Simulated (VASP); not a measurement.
Crystal: MgCu4Sn.

```
Mg Cu Sn
1.0
     0.00000    3.52100    3.52100
     3.52100    0.00000    3.52100
     3.52100    3.52100    0.00000
Mg Cu Sn
1 4 1
Direct
  0.75000 0.75000 0.75000
  0.37500 0.87500 0.37500
  0.37500 0.37500 0.87500
  0.37500 0.37500 0.37500
  0.87500 0.37500 0.37500
  0.00000 0.00000 0.00000
```

Base run:

* Program: VASP 6.6.1
* Functional: PBE
* Potentials or basis: VASP PAW PBE potentials, release 64 (Mg, Cu, Sn_d)
* Cutoff: 520 eV
* k mesh: 9 × 9 × 9
* Occupations: fermi-dirac, width 0.08 eV
* Spin: no spin polarisation

Its results: band gap on the k mesh none (metal or under the smearing width); pressure 3.0 GPa.

Question: The run is repeated on the same cell with these changes: further incar settings from ALGO = Fast; EDIFF = 1e-06; NBANDS = 39 to ALGO = Fast; EDIFF = 1e-08; NBANDS = 39. What comes out?

Answer: Band gap on the k mesh none (metal or under the smearing width); pressure 2.1 GPa.

Of two timed runs behind this (inputs of 6 atoms), the shorter took 2.4 min of wall time and the longer 3.7 min, on one MPI rank of Intel Xeon Platinum 8488C (Sapphire Rapids). Of these: PBE single point, 2.4 min. The hosts were shared with other jobs, which can slow a run.
